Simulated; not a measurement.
YN:

```
CELL_PARAMETERS angstrom
0.00000 2.64799 2.64799
2.64799 0.00000 2.64799
2.64799 2.64799 0.00000
ATOMIC_POSITIONS crystal
Y 0.00000 0.00000 0.00000
N 0.25000 0.25000 0.25000
```

The cell comes from a database or a generator and needn't be the stable form of this composition.

Base run:

```yaml
Program: an electronic-structure code
Functional: PBEsol
Potentials_or_basis: built-in PAW
Cutoff: 420 eV
Density_cutoff: 1680 eV
k_mesh: 9 × 9 × 9
Occupations: fermi-dirac, width 0.05 eV
Spin: no spin polarisation
```

Its results: band gap on the k mesh 2.00 eV, indirect (least direct gap 2.25 eV); pressure -4.4 GPa.

Question: The run is repeated on the same cell with these changes: functional from PBEsol to r2SCAN; cutoff from 420 eV to 500 eV; density cutoff from 1680 eV to 2000 eV. What comes out?

Answer: Band gap on the k mesh 2.53 eV, indirect (least direct gap 2.69 eV); pressure -1.9 GPa.

r2SCAN gives the wider gap, since meta-GGAs in the generalised Kohn-Sham scheme recover part of the derivative discontinuity.

Caveats: the k mesh misses the band edges, so the gap on the mesh is wider than the one along the path; the PAW data sets come from PBE, with cores solved anew for the run's functional, which leaves a small shift of forces and pressure.

Not every run made on this cell is shown here.

Wall times with 2 atoms in the input: PBEsol band structure, 2.7 s; r2SCAN band structure, 5.2 s. They ran on 2 threads of Arm Neoverse V1. Launch command: `dft run input.yaml --threads 2 --pin off --max-ram 5632MiB --backend cpu --events-out ev --progress --plain --runs-dir out`. The times give a sense of scale, and aren't a controlled comparison. The hosts were shared, and the program was a development build.
